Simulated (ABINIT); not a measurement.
Runs of ABINIT 10.8.3 (patched build) on AlP. The structure is cubic, space group F-43m (No. 216). Conventional cell: a = 5.451 Å, b = 5.451 Å, c = 5.451 Å, α = 90.00°, β = 90.00°, γ = 90.00°. P (site symmetry -43m) is surrounded by 4 Al at 2.36 Å. Around Al (site symmetry -43m) lie 4 P at 2.36 Å. 

```csv
potentials or basis,cutoff (eV),fine-grid cutoff,V0 of scaled cells (Å³/atom),B0 (GPa)
PseudoDojo NC SR PBE v0.5 stringent,599,-,20.87,82
SPMS NC PBE v1.0,490,-,20.88,82
PseudoDojo NC SR PBE v0.4 stringent,599,-,20.87,82
JTH PAW PBE v2.0,544,1088.46 eV,20.89,(a)
PseudoDojo NC SR PBE v0.4.1 standard,599,-,20.87,82
```

Alike in all rows: task equation of state; level PBE; no spin polarisation; cell as given; k mesh 8 × 8 × 8; smearing fermi-dirac 0.05 eV.

Q: Estimate the missing entries.

A: (a) 83.

Caveats: pressures at fixed basis lie under the slope of the energies.

Timing: 5 timed runs behind this (PBE equation of state; inputs of 2 atoms) took 45 to 55 s of wall time each (median 55 s), on one thread of Arm Neoverse V1. Launch command: `abinit run.abi > log 2>&1`. The hosts were shared with other jobs.
